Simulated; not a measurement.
**Al3GaN4: convergence and cost**

Aim, for Al3GaN4: sweep the plane-wave cutoff on the displaced cell.

Computed with an electronic-structure code (DFT PBE, scalar-relativistic, plane waves, PAW, unless a step's input says otherwise).

1 further run of the same task is left out (set aside as unsound or not needed).

### 1 Starting point

It takes space group Pm (No. 6, monoclinic). Conventional cell: a = 5.038 Å, b = 3.125 Å, c = 5.411 Å, α = 90.00°, β = 90.04°, γ = 90.00°. Al (site symmetry m) has 4 N at 1.87 to 1.90 Å as nearest neighbours. Around Al (site symmetry m) lie 4 N at 1.89 to 1.90 Å. Ga (site symmetry m) is surrounded by 4 N at 1.93 to 1.96 Å. N (site symmetry m) is surrounded by 3 Al at 1.89 Å and 1 Ga at 1.96 Å. N (site symmetry m) is surrounded by 4 Al at 1.90 Å. N (site symmetry m) is surrounded by 2 Al at 1.87 to 1.89 Å and 2 Ga at 1.93 Å. N (site symmetry m) has 3 Al at 1.89 to 1.90 Å and 1 Ga at 1.95 Å as nearest neighbours.

Coordinates:

```cif
data_structure
_symmetry_space_group_name_H-M 'P 1'
_symmetry_Int_Tables_number 1
_cell_length_a 5.0377
_cell_length_b 3.1254
_cell_length_c 5.4112
_cell_angle_alpha 90.000
_cell_angle_beta 90.036
_cell_angle_gamma 90.000
_cell_volume 85.20
loop_
_atom_site_label
_atom_site_type_symbol
_atom_site_fract_x
_atom_site_fract_y
_atom_site_fract_z
_atom_site_occupancy
Al1 Al 0.50010 0.50000 0.16728 1
Al2 Al 0.00076 0.50000 0.83496 1
Al3 Al 0.00089 0.00000 0.33158 1
Ga1 Ga 0.49971 0.00000 0.66616 1
N1 N 0.11014 0.00000 0.66630 1
N2 N 0.12259 0.50000 0.16717 1
N3 N 0.62590 0.50000 0.84128 1
N4 N 0.62351 0.00000 0.32526 1
```

Source of the structure: the Materials Project (structure only). It is taken as it stands there.

### 2 The base input

The input, input.yaml:

```yaml
crystal:
  lattice:
    - [5.0376935905, 0.0, 0.0]
    - [0.0, 3.12543778, 0.0]
    - [-0.0033559659, 0.0, 5.4111720837]
  atoms:
    - { symbol: Al, position: [0.50009873, 0.5, 0.16728039] }
    - { symbol: Al, position: [0.00076357, 0.5, 0.83496431] }
    - { symbol: Al, position: [0.00088655, 0.0, 0.3315828] }
    - { symbol: Ga, position: [0.49971489, 0.0, 0.66616374] }
    - { symbol: "N", position: [0.11013543, 0.0, 0.66629554] }
    - { symbol: "N", position: [0.12258652, 0.5, 0.16717386] }
    - { symbol: "N", position: [0.62590355, 0.5, 0.84127752] }
    - { symbol: "N", position: [0.62350976, 0.0, 0.32526284] }
basis:
  ecutwfc: 420
kpoints:
  mp_grid: { grid: [6, 8, 4] }
hamiltonian:
  xc: pbe
scf:
  occupations: { method: gaussian, width: 0.02 }
output:
  forces: true
  stress: true
  eigenvalues: true
  populations: true
```

Its results, from an earlier run: -867.5758 eV/atom at zero smearing, pressure 5.01 GPa, largest force 0.029 eV/Å, gap on the mesh 3.58 eV, in 7 SCF cycles and 31 s.

The runs on the displaced cell use a copy made earlier, with the atoms moved and the axes strained (about 1 %) at random, so that forces and shear stress do not vanish.

### 3 Plane-wave cutoff on the displaced cell: 200 eV

The input, input.yaml:

```yaml
crystal:
  lattice:
    - [5.0665277702, -0.0019268119, 0.0389669878]
    - [-0.0011954142, 3.1036344674, -0.0249204027]
    - [0.0384807012, -0.0431442202, 5.3964597483]
  atoms:
    - { symbol: Al, position: [0.4859820506, 0.5246063818, 0.1711308495] }
    - { symbol: Al, position: [0.0113344732, 0.4812242836, 0.8369648027] }
    - { symbol: Al, position: [-0.0010250375, -0.0109854986, 0.3405259852] }
    - { symbol: Ga, position: [0.465187555, -0.0242648765, 0.6649082194] }
    - { symbol: "N", position: [0.1056417861, 0.0437169385, 0.6788072212] }
    - { symbol: "N", position: [0.1264614292, 0.4823441901, 0.1740618758] }
    - { symbol: "N", position: [0.6206440557, 0.474670009, 0.8675436153] }
    - { symbol: "N", position: [0.6214777999, -0.0070073288, 0.3484411825] }
basis:
  ecutwfc: 200
kpoints:
  mp_grid: { grid: [6, 8, 4] }
hamiltonian:
  xc: pbe
scf:
  occupations: { method: gaussian, width: 0.02 }
output:
  forces: true
  stress: true
  eigenvalues: true
```

On the command line:

```
dft run input.yaml --threads 2 --pin off --max-ram 5120MiB --backend cpu --events-out ev --progress --plain --runs-dir out
```

Output (excerpt; [...] marks lines left out):

```text
Warning: basis.ecutwfc = 200 eV is below the records' recommended 420 eV, and the density's cutoff is lower with it unless basis.ecutrho_ratio is high enough to keep the records' density cutoff: compare with a run at a higher cutoff
Warning: RAYON_NUM_THREADS=2 ignored (pool sized by the plan → 2); use --threads N
[...]
Pseudopotentials: kind: paw
Pseudopotential: Al, paw, valence charge 3, recommended cutoff 420 eV (normal), Al.paw
Pseudopotential: Ga, paw, valence charge 13, recommended cutoff 420 eV (normal), Ga.paw
Pseudopotential: N, paw, valence charge 5, recommended cutoff 420 eV (normal), N.paw
Functional definition: PBE
[...]
Crystal: 8 atoms, lattice volume = 84.847 Å³
Basis set: ecut = 200 eV, 555 PW (Γ), exchange–correlation on 48×30×50 points (8 copies of the dense FFT grid, shifted against one another)
Bands: 29, of which v1, the nominal top of the filled ones, is band 21 counted from 1 (20 counted from 0)
Symmetry: 1 space group operations
Space group: P1 (ITA 1), of the structure as read, at distance tolerance 4.4e-5 Å
k-points: 100 of 192 (time reversal used)
[...]
SCF iter   1: F=—  HF=-6919.243256 eV  |F-HF|=—  |Δ(HF+E_count)|=         —  Δρ=7.95e-2  dr2=2.54e0  ethr=1.77e-3  ⟨swp⟩=6.7  Hψ=14362  notcnv=0  defer=5
[...]
SCF iter   8: F=-6916.484478 eV  HF=-6916.484478 eV  |F-HF|=6.37e-9  |Δ(HF+E_count)|=   8.01e-8  Δρ=4.96e-6  dr2=2.13e-8  ethr=2.38e-10  ⟨swp⟩=9.0  Hψ=11435  notcnv=0
[...]
SCF converged after 8 iterations
Free energy (F): -6916.484478 eV
[...]
E sigma→0 (E₀):  -6916.484478 eV
Fermi energy:    9.802359 eV
[...]
--- Forces (eV/Å), atoms counted from 1 ---
  atom   1  Al     1.41454482    -1.29250372     1.42210664
  atom   2  Al    -2.83188793     3.88689585     2.34236178
  atom   3  Al    -0.82820653     0.14189764    -0.13579425
  atom   4  Ga     2.86712120    -0.07145929     1.48231432
  atom   5  N     -0.06889225    -4.59491740    -2.09428091
  atom   6  N     -1.02963650     0.49763116     0.31464818
  atom   7  N      0.58422358     0.50437031    -2.42014561
  atom   8  N     -0.10544760     0.92789916    -0.91039333
[...]
--- Stress (GPa, compression-positive) ---
       18.271252      -2.377098      -6.313086
       -2.377129      18.971011      10.248284
       -6.313124      10.248317      22.821926
  P = ⅓ Tr σ = 20.0214 GPa (200.214 kbar)
--- Band table (eV; the first three rows and the last of 100) ---
  k-point 0: bands = ["-9.5484", "-9.3562", "-9.0866", "-9.0742", "-8.9461", "-8.0171", "-6.1359", "-5.7250", "-4.9383", "1.4380", "2.3615", "3.3711", "4.4771", "5.6316", "5.8318", "6.6464", "6.7739", "7.4580", "7.9358", "8.0993", "8.5614", "10.9698", "13.4127", "13.7971", "14.1812", [...]
[...]
```

It took 13 s on 2 threads of Intel Xeon at 2.50GHz (Skylake/Cascade Lake), shared host; peak memory 0.4 GiB.

This run gives -864.5606 eV/atom at zero smearing, pressure 20.02 GPa, largest force 5.349 eV/Å and a gap of 2.34 eV on the mesh. The log warns that the cutoff lies under the recommended one.

### 4 Plane-wave cutoff on the displaced cell set to 250 eV

Changes to input.yaml since step 3:

```diff
@@ -15,3 +15,3 @@
 basis:
-  ecutwfc: 200
+  ecutwfc: 250
 kpoints:
```

On the command line:

```
dft run input.yaml --threads 2 --pin off --max-ram 5120MiB --backend cpu --events-out ev --progress --plain --runs-dir out
```

Output (excerpt; [...] marks lines left out):

```text
Warning: basis.ecutwfc = 250 eV is below the records' recommended 420 eV, and the density's cutoff is lower with it unless basis.ecutrho_ratio is high enough to keep the records' density cutoff: compare with a run at a higher cutoff
Warning: RAYON_NUM_THREADS=2 ignored (pool sized by the plan → 2); use --threads N
[...]
[... 5 set-up lines as earlier in the session ...]
[...]
Crystal: 8 atoms, lattice volume = 84.847 Å³
Basis set: ecut = 250 eV, 761 PW (Γ), exchange–correlation on 54×36×60 points (8 copies of the dense FFT grid, shifted against one another)
Bands: 29, of which v1, the nominal top of the filled ones, is band 21 counted from 1 (20 counted from 0)
[... 1 set-up line as earlier in the session ...]
[...]
SCF iter   8: F=-6933.556348 eV  HF=-6933.556348 eV  |F-HF|=4.91e-8  |Δ(HF+E_count)|=   1.24e-7  Δρ=9.16e-6  dr2=8.29e-8  ethr=2.38e-10  ⟨swp⟩=6.6  Hψ=11895  notcnv=0
[...]
SCF converged after 8 iterations
Free energy (F): -6933.556348 eV
[...]
E sigma→0 (E₀):  -6933.556348 eV
Fermi energy:    9.950526 eV
[...]
--- Forces (eV/Å), atoms counted from 1 ---
  atom   1  Al     1.52948375    -1.36424324     1.68165039
  atom   2  Al    -3.31964397     4.51654184     2.84651127
  atom   3  Al    -0.92489395     0.16901587    -0.13424231
  atom   4  Ga     3.99020270     0.00437712     2.34706304
  atom   5  N     -0.79808593    -4.98317121    -2.47092327
  atom   6  N     -1.11967183     0.38087234     0.11347372
  atom   7  N      0.52444255     0.32710769    -2.81160036
  atom   8  N      0.11862161     0.94949169    -1.57204408
[...]
--- Stress (GPa, compression-positive) ---
       14.821877      -3.079583      -8.192889
       -3.079616      12.579312      10.418080
       -8.192915      10.418103      18.304925
  P = ⅓ Tr σ = 15.2354 GPa (152.354 kbar)
--- Band table (eV; the first three rows and the last of 100) ---
[... band rows left out ...]
[...]
```

It took 17 s on 2 threads of Intel Xeon at 2.50GHz (Skylake/Cascade Lake), shared host; peak memory 0.43 GiB.

Read-out: -866.6945 eV/atom at zero smearing, pressure 15.24 GPa, largest force 6.287 eV/Å and a gap of 2.59 eV on the mesh. The log warns that the cutoff lies under the recommended one.

### 5 Plane-wave cutoff on the displaced cell: 300 eV

Changes to input.yaml since step 4:

```diff
@@ -15,3 +15,3 @@
 basis:
-  ecutwfc: 250
+  ecutwfc: 300
 kpoints:
```

On the command line:

```
dft run input.yaml --threads 2 --pin off --max-ram 5120MiB --backend cpu --events-out ev --progress --plain --runs-dir out
```

Output (excerpt; [...] marks lines left out):

```text
Warning: basis.ecutwfc = 300 eV is below the records' recommended 420 eV, and the density's cutoff is lower with it unless basis.ecutrho_ratio is high enough to keep the records' density cutoff: compare with a run at a higher cutoff
Warning: RAYON_NUM_THREADS=2 ignored (pool sized by the plan → 2); use --threads N
[...]
[... 5 set-up lines as earlier in the session ...]
[...]
Crystal: 8 atoms, lattice volume = 84.847 Å³
Basis set: ecut = 300 eV, 1017 PW (Γ), exchange–correlation on 60×36×64 points (8 copies of the dense FFT grid, shifted against one another)
Bands: 29, of which v1, the nominal top of the filled ones, is band 21 counted from 1 (20 counted from 0)
[... 1 set-up line as earlier in the session ...]
[...]
SCF iter   8: F=-6938.037753 eV  HF=-6938.037753 eV  |F-HF|=1.86e-9  |Δ(HF+E_count)|=   3.19e-8  Δρ=3.09e-6  dr2=9.67e-9  ethr=2.38e-10  ⟨swp⟩=8.0  Hψ=10610  notcnv=0
[...]
SCF converged after 8 iterations
Free energy (F): -6938.037753 eV
[...]
E sigma→0 (E₀):  -6938.037753 eV
Fermi energy:    9.952520 eV
[...]
--- Forces (eV/Å), atoms counted from 1 ---
  atom   1  Al     1.41839855    -1.20365697     1.54476755
  atom   2  Al    -3.27468429     4.41239606     2.91307961
  atom   3  Al    -0.91959958     0.19069327    -0.12845196
  atom   4  Ga     3.70137698     0.12397035     2.01173173
  atom   5  N     -0.22552472    -5.12310537    -2.56688540
  atom   6  N     -1.07917926     0.48573309     0.18887404
  atom   7  N      0.39603277     0.40967778    -2.82617966
  atom   8  N     -0.01683213     0.70428832    -1.13698300
[...]
--- Stress (GPa, compression-positive) ---
       10.207936      -3.193631      -7.428898
       -3.193660       9.537091      10.092546
       -7.428923      10.092571      13.112218
  P = ⅓ Tr σ = 10.9524 GPa (109.524 kbar)
--- Band table (eV; the first three rows and the last of 100) ---
[... band rows left out ...]
[...]
```

Run time: 18 s. Hardware: 2 threads of Intel Xeon at 2.50GHz (Skylake/Cascade Lake), shared host; peak memory 0.46 GiB.

Read-out: -867.2547 eV/atom at zero smearing, pressure 10.95 GPa, largest force 6.219 eV/Å and a gap of 2.77 eV on the mesh. The log warns that the cutoff lies under the recommended one.

### 6 Plane-wave cutoff on the displaced cell: 350 eV

Changes to input.yaml since step 5:

```diff
@@ -15,3 +15,3 @@
 basis:
-  ecutwfc: 300
+  ecutwfc: 350
 kpoints:
```

On the command line:

```
dft run input.yaml --threads 2 --pin off --max-ram 5120MiB --backend cpu --events-out ev --progress --plain --runs-dir out
```

Output (excerpt; [...] marks lines left out):

```text
Warning: basis.ecutwfc = 350 eV is below the records' recommended 420 eV, and the density's cutoff is lower with it unless basis.ecutrho_ratio is high enough to keep the records' density cutoff: compare with a run at a higher cutoff
Warning: RAYON_NUM_THREADS=2 ignored (pool sized by the plan → 2); use --threads N
[...]
[... 5 set-up lines as earlier in the session ...]
[...]
Crystal: 8 atoms, lattice volume = 84.847 Å³
Basis set: ecut = 350 eV, 1261 PW (Γ), exchange–correlation on 64×40×72 points (8 copies of the dense FFT grid, shifted against one another)
Bands: 29, of which v1, the nominal top of the filled ones, is band 21 counted from 1 (20 counted from 0)
[... 1 set-up line as earlier in the session ...]
[...]
SCF iter   7: F=-6939.016381 eV  HF=-6939.016381 eV  |F-HF|=3.44e-8  |Δ(HF+E_count)|=   3.44e-8  Δρ=8.00e-6  dr2=4.78e-8  ethr=2.38e-10  ⟨swp⟩=7.8  Hψ=11510  notcnv=0
[...]
SCF converged after 7 iterations
Free energy (F): -6939.016381 eV
[...]
E sigma→0 (E₀):  -6939.016381 eV
Fermi energy:    9.969433 eV
[...]
--- Forces (eV/Å), atoms counted from 1 ---
  atom   1  Al     1.41402279    -1.16668042     1.47155840
  atom   2  Al    -3.21096537     4.29469252     2.86205308
  atom   3  Al    -0.90916181     0.19580352    -0.14258613
  atom   4  Ga     3.57362913     0.14422459     1.92310301
  atom   5  N     -0.14407874    -4.98915967    -2.53626859
  atom   6  N     -1.03058496     0.47108457     0.20226780
  atom   7  N      0.36470772     0.38293464    -2.70208900
  atom   8  N     -0.05759115     0.66706878    -1.07806520
[...]
--- Stress (GPa, compression-positive) ---
        9.367068      -3.162857      -7.147752
       -3.162885       9.286444       9.756311
       -7.147778       9.756337      12.609635
  P = ⅓ Tr σ = 10.4210 GPa (104.210 kbar)
--- Band table (eV; the first three rows and the last of 100) ---
[... band rows left out ...]
[...]
```

Run time: 20 s. Hardware: 2 threads of Intel Xeon at 2.50GHz (Skylake/Cascade Lake), shared host; peak memory 0.43 GiB.

This run gives -867.3770 eV/atom at zero smearing, pressure 10.42 GPa, largest force 6.078 eV/Å and a gap of 2.79 eV on the mesh. The log warns that the cutoff lies under the recommended one.

### 7 Plane-wave cutoff on the displaced cell set to 600 eV

Changes to input.yaml since step 6:

```diff
@@ -15,3 +15,3 @@
 basis:
-  ecutwfc: 350
+  ecutwfc: 600
 kpoints:
```

On the command line:

```
dft run input.yaml --threads 2 --pin off --max-ram 5120MiB --backend cpu --events-out ev --progress --plain --runs-dir out
```

Output:

```text
Warning: RAYON_NUM_THREADS=2 ignored (pool sized by the plan → 2); use --threads N
Engine: dft, x86_64-unknown-linux-gnu
[... 5 set-up lines as earlier in the session ...]
  parameter kappa = 0.804
  parameter beta = 0.06672455060314922
  exchange = pbe_x(kappa = kappa, mu = beta*pi^2/3)
  correlation = pbe_c(beta = beta)
Crystal: 8 atoms, lattice volume = 84.847 Å³
Basis set: ecut = 600 eV, 2813 PW (Γ), exchange–correlation on 90×50×90 points (8 copies of the dense FFT grid, shifted against one another)
Bands: 29, of which v1, the nominal top of the filled ones, is band 21 counted from 1 (20 counted from 0)
[... 2 set-up lines as earlier in the session ...]
k-points: 100 of 192 (time reversal used)
Non-local potential: Al, projectors of the file, l = 0: 2, l = 1: 2, l = 2: 1
Non-local potential: Ga, projectors of the file, l = 0: 2, l = 1: 2, l = 2: 3, l = 3: 1
Non-local potential: N, projectors of the file, l = 0: 2, l = 1: 2, l = 2: 1
PAW form: soft (Blöchl's): semilocal exchange-correlation on the pseudo side does not see the compensation charge
PAW one-centre angular grid: Al, 110 points (default); XC on 64 Gauss nodes
PAW one-centre angular grid: Ga, 590 points (default); XC on 64 Gauss nodes
PAW one-centre angular grid: N, 110 points (default); XC on 64 Gauss nodes
Initial density: superposition of atomic densities (neutral atoms: chi_scale 0, normalization atom), corrected by the library's trained network
Initial wavefunctions: pseudopotential atomic-orbital guess
Functional: x = pbe(κ = 0.804, μ = 0.2195149727645171), c = pbe(β = 0.06672455060314922)
SCF iter   1: F=—  HF=-6939.295643 eV  |F-HF|=—  |Δ(HF+E_count)|=         —  Δρ=1.72e-3  dr2=4.16e-3  ethr=1.77e-3  ⟨swp⟩=6.9  Hψ=14941  notcnv=0  defer=4
preconditioner: auto → Resta (q_TF=auto, 2.427 Å⁻¹)  ε∞=4.2  [insulator: Δε(μ)=2.850 eV  Ē_g=14.668 eV  σ=0.020 eV  W_gap=1.00  n_scr=20 (ndim 8)  ℏωp=26.1 eV  f_vac=0.000  D(μ)=0.00/eV (n_scr^D=0)  ε∞_Penn≈4.2]
SCF iter   2: F=—  HF=-6939.295374 eV  |F-HF|=—  |Δ(HF+E_count)|=   2.69e-4  Δρ=9.32e-4  dr2=9.38e-4  ethr=9.90e-6  ⟨swp⟩=2.1  Hψ=5652  notcnv=0  defer=277
SCF iter   3: F=—  HF=-6939.295310 eV  |F-HF|=—  |Δ(HF+E_count)|=   6.45e-5  Δρ=3.70e-4  dr2=2.35e-4  ethr=2.23e-6  ⟨swp⟩=2.6  Hψ=4303  notcnv=0  defer=177
automatic band count: iteration 3 solves 28 bands in place of 29: the levels show a gap, and the empty bands left out lie too high to hold charge; the band table lists the bands solved (type scf.n_extra_bands for more)
SCF iter   4: F=—  HF=-6939.295262 eV  |F-HF|=—  |Δ(HF+E_count)|=   4.83e-5  Δρ=1.06e-4  dr2=1.18e-5  ethr=5.59e-7  ⟨swp⟩=2.0  Hψ=3775  notcnv=0  defer=177
SCF iter   5: F=—  HF=-6939.295247 eV  |F-HF|=—  |Δ(HF+E_count)|=   1.49e-5  Δρ=5.53e-5  dr2=2.64e-6  ethr=2.80e-8  ⟨swp⟩=2.1  Hψ=4107  notcnv=0  defer=177
SCF iter   6: F=—  HF=-6939.295246 eV  |F-HF|=—  |Δ(HF+E_count)|=   3.09e-7  Δρ=1.62e-5  dr2=1.81e-7  ethr=6.29e-9  ⟨swp⟩=2.0  Hψ=4437  notcnv=0  defer=177
SCF iter   7: F=-6939.295246 eV  HF=-6939.295246 eV  |F-HF|=4.37e-11  |Δ(HF+E_count)|=   7.86e-9  Δρ=5.70e-6  dr2=2.09e-8  ethr=2.38e-10  ⟨swp⟩=8.0  Hψ=11723  notcnv=0
SCF 1 converged in 7 iterations: F = -6939.295246 eV  dr2 = 2.09e-8
SCF converged after 7 iterations
Free energy (F): -6939.295246 eV
Harris-Foulkes:  -6939.295246 eV  (|F-HF|=4.37e-11)
Internal energy: -6939.295246 eV  (E = F + TS)
E sigma→0 (E₀):  -6939.295246 eV
Fermi energy:    9.972624 eV
--- Per-component energies (eV) ---
  E_band       = 29.929480
  E_kinetic    = 728.202843
  E_local      = -3167.350579  (includes V_loc(G=0)·N_el)
  E_nonlocal   = 642.625550
  E_hartree    = 1396.576616
  E_xc         = -435.105506
  E_vxc        = -459.007257  (∫ρ·V_xc dr)
  E_paw        = -3906.405585  (= ΣΔE_a)
  E_vpaw       = -507.695650  (= ΣTr[D̂ρ^β])
  E_aug_tail   = 0.000050  (compensation charges beyond the density's cutoff)
  E_ewald      = -2197.838635
  E_smearing   = -0.000000  (= −TS)
  E_closure    = 0.000000  (closes the sum)
  Σ components = -6939.295246   (vs F -6939.295246, Δ=0.00e0)
--- Forces (eV/Å), atoms counted from 1 ---
  atom   1  Al     1.41797032    -1.17813603     1.47055806
  atom   2  Al    -3.21100516     4.28401171     2.84700768
  atom   3  Al    -0.91125926     0.19530032    -0.14218516
  atom   4  Ga     3.56416462     0.14337542     1.91528927
  atom   5  N     -0.13746556    -4.97793269    -2.51732071
  atom   6  N     -1.02841622     0.46874862     0.19706134
  atom   7  N      0.36727375     0.38655251    -2.69351390
  atom   8  N     -0.06128682     0.67806904    -1.07689832
  max |Σ_I F_I| component: 2.43e-5 eV/Å
--- Stress (GPa, compression-positive) ---
        9.505199      -3.115598      -7.114531
       -3.115626       9.440087       9.763444
       -7.114557       9.763470      12.755462
  P = ⅓ Tr σ = 10.5669 GPa (105.669 kbar)
--- Band table (eV; the first three rows and the last of 100) ---
  k-point 0: bands = ["-7.7832", "-6.4500", "-5.7219", "-5.3515", "-4.9428", "-4.9266", "-4.8650", "-4.1709", "-3.8107", "1.3432", "2.2427", "3.3523", "4.2844", "5.4562", "5.7403", "6.5665", "6.7452", "7.4248", "7.7852", "8.0109", "8.5711", "11.3741", "13.4443", "13.9093", "14.0972", "15.5434", "17.3350", "17.8547"]
  k-point 1: bands = ["-7.6319", "-6.5619", "-5.7300", "-5.4905", "-4.9429", "-4.9271", "-4.8653", "-4.1953", "-3.8221", "1.5893", "2.7121", "3.4036", "4.0459", "5.5066", "5.8799", "6.4053", "6.5515", "7.0631", "7.4778", "7.7337", "8.4558", "12.1839", "13.6893", "14.3394", "14.7326", "15.5169", "17.0704", "17.7074"]
  k-point 2: bands = ["-7.3968", "-6.7838", "-5.7518", "-5.5832", "-4.9456", "-4.9288", "-4.8656", "-4.1143", "-3.9411", "2.0569", "2.6247", "3.8756", "4.3676", "5.1023", "5.7019", "5.7883", "6.3305", "7.0824", "7.4048", "7.6536", "8.3210", "13.2221", "13.5763", "14.9980", "15.3182", "15.9077", "16.2735", "16.9752"]
  k-point 99: bands = ["-6.6206", "-5.8223", "-5.7056", "-5.3213", "-4.9719", "-4.8662", "-4.3964", "-3.9922", "-3.5928", "1.6711", "1.9576", "2.1363", "2.6713", "5.7085", "5.7222", "6.0270", "6.1622", "6.3775", "6.6696", "6.9722", "7.0083", "12.3947", "12.7463", "13.0582", "13.5038", "15.4979", "16.8288", "17.1235"]
```

It took 42 s on 2 threads of Intel Xeon at 2.50GHz (Skylake/Cascade Lake), shared host; peak memory 0.6 GiB.

This run gives -867.4119 eV/atom at zero smearing, pressure 10.57 GPa, largest force 6.064 eV/Å and a gap of 2.80 eV on the mesh.

### 8 The sweep of the plane-wave cutoff on the displaced cell side by side

ΔE: energy per atom at zero smearing, less that of the run at 600 eV. Pressure is positive in compression and holds a correction for the finite cutoff (Pulay stress).

| cutoff (eV) | ΔE (meV/atom) | pressure (GPa) | largest change of a force component (eV/Å) | gap on the mesh (eV) | plane waves at Γ | SCF cycles | CPU time |
| --- | --- | --- | --- | --- | --- | --- | --- |
| 200 | 2851 | 20.02 | 0.697 | 2.335 | 555 | 8 | 20 s |
| 250 | 717 | 15.24 | 0.661 | 2.590 | 761 | 8 | 26 s |
| 300 | 157 | 10.95 | 0.145 | 2.771 | 1017 | 8 | 33 s |
| 350 | 34.9 | 10.42 | 0.019 | 2.791 | 1261 | 7 | 33 s |
| 420 | 2.81 | 10.58 | 0.002 | 2.802 | 1661 | 7 | 41 s |
| 600 | 0.00 | 10.57 | 0.000 | 2.803 | 2813 | 7 | 69 s |

Times: CPU seconds on a shared machine, a rough guide.

### 9 What came out

| quantity | value |
| --- | --- |
| plane-wave cutoff on the displaced cell: within 10 and 1 meV/atom of 600 eV from | 420 eV; none of the others |

In words: The energy still moves by 2.81 meV/atom between the last two values of the plane-wave cutoff on the displaced cell, so 1 meV/atom is not shown to be reached. Total energies converge more slowly with the cutoff than differences between like structures do. The pressure is off by up to 9.5 GPa. Forces stay within 0.01 eV/Å of the reference from 420 eV on. In some runs cutoff or mesh lie under the advised values, so their numbers carry a basis error.
